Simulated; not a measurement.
A run on Ti$_{2}$O that went wrong

Intended: Ti$_{2}$O, PBE, plane waves and PAW. The input:

```yaml
crystal:
  lattice:
    - [2.9193980238, 0.0, 0.0]
    - [-1.4596990119, 2.5282728524, 0.0]
    - [0.0, 0.0, 4.713]
  atoms:
    - { symbol: Ti, position: [0.6666666667, 0.3333333333, 0.27874] }
    - { symbol: Ti, position: [0.3333333333, 0.6666666667, 0.72126] }
    - { symbol: O, position: [0.0, 0.0, 0.0] }
basis:
  ecutwfc: 420
kpoints:
  mp_grid: { grid: [18, 18, 10] }
hamiltonian:
  xc: pbe
  hubbard: { sites: [{ species: Fe, l: d, u_eff: 4.0 }] }
scf:
  occupations: { method: gaussian, width: 0.1 }
output:
  forces: true
  stress: true
  eigenvalues: true
```

Command:

```bash
dft run input.yaml --threads 1 --pin off --max-ram 2560MiB --backend cpu --events-out ev --progress --plain --runs-dir out
```

Output, shortened:

```text
Error: inconsistent input (hamiltonian.hubbard.sites[].species, crystal.atoms): hamiltonian.hubbard: Fe is not a species of this cell
```

**Question.** Which fault does the input hold?
A. A Hubbard U on a species that isn't in the cell
B. A total moment locked at a wrong value
C. Two atoms' positions swapped
D. A smearing wider than the gap allows
E. Cartesian positions typed as fractional ones

**Answer.** A. The entry names no atom of the cell. The cure is the entry removed.

Mended input, as a difference:

```diff
 hamiltonian:
-  hubbard: { sites: [{ species: Fe, l: d, u_eff: 4.0 }] }
```

Result of the mended run: a pressure of 11.89 GPa, a largest force of 1.108 eV/Å, no gap.

The mended run took 20 s on 1 thread of Intel(R) Xeon(R) Processor @ 2.70GHz, on a shared host, peak memory 0.47 GiB.